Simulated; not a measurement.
Set up this calculation, as the native input.

```yaml
Task: relaxation of cell and atoms
Functional: PBEsol
Potentials_or_basis: all-electron LAPW, scalar-relativistic
Basis_error_allowed: 0.002 eV/atom
k_mesh: 8 × 8 × 4
Occupations: fermi-dirac, width 0.05 eV
Spin: no spin polarisation
Target_pressure: 10 GPa
```

The system is CuCl.

```xyz
4
Lattice="3.9100 0.0000 0.0000 -1.9550 3.3862 0.0000 0.0000 0.0000 6.4200" Properties=species:S:1:pos:R:3 pbc="T T T"
Cu    1.9550    1.1287    3.2100
Cu    0.0000    2.2574    0.0000
Cl    1.9550    1.1287    5.6817
Cl    0.0000    2.2574    2.4717
```

The input as run:

input.yaml

```yaml
crystal:
  lattice:
    - [3.91, 0.0, 0.0]
    - [-1.955, 3.3861593288, 0.0]
    - [0.0, 0.0, 6.42]
  atoms:
    - { symbol: Cu, position: [0.6666666667, 0.3333333333, 0.5] }
    - { symbol: Cu, position: [0.3333333333, 0.6666666667, 0.0] }
    - { symbol: Cl, position: [0.6666666667, 0.3333333333, 0.885] }
    - { symbol: Cl, position: [0.3333333333, 0.6666666667, 0.385] }
kpoints:
  mp_grid: { grid: [8, 8, 4] }
scf:
  occupations: { method: fermi_dirac, width: 0.05 }
hamiltonian:
  xc: pbesol
  pseudopotentials: { kind: all_electron, lapw: { basis_error: 0.002 } }
output:
  forces: true
  stress: true
relax:
  f_tol: 0.01
  max_steps: 60
  cell: { p_target: 10 }
```

Potentials or basis: all-electron LAPW, scalar-relativistic.

Launch:

```bash
$ dft run input.yaml --threads 2 --pin off --max-ram 8192MiB --backend cpu --events-out ev --progress --plain --runs-dir out
```

It gave:

```json
{
  "Relaxed volume": "16.28 Å³/atom",
  "Relaxed cell": "a = 3.467 Å, b = 3.467 Å, c = 6.252 Å, α = 90.00°, β = 90.00°, γ = 120.00°",
  "Space group after relaxing (to 0.05 Å)": "P6_3mc (No. 186)",
  "Energy change on relaxing (the enthalpy is what falls)": "+4.2 meV/atom",
  "Ionic steps": "11",
  "Pressure after relaxing": "10.0 GPa",
  "Band gap on the k mesh": "0.98 eV"
}
```

Caveat: the volume moved by over 15 %.

Wall time 120 s on 2 threads of Intel(R) Xeon(R) Platinum 8375C CPU @ 2.90GHz (Ice Lake), on a shared host, peak memory 0.46 GiB.
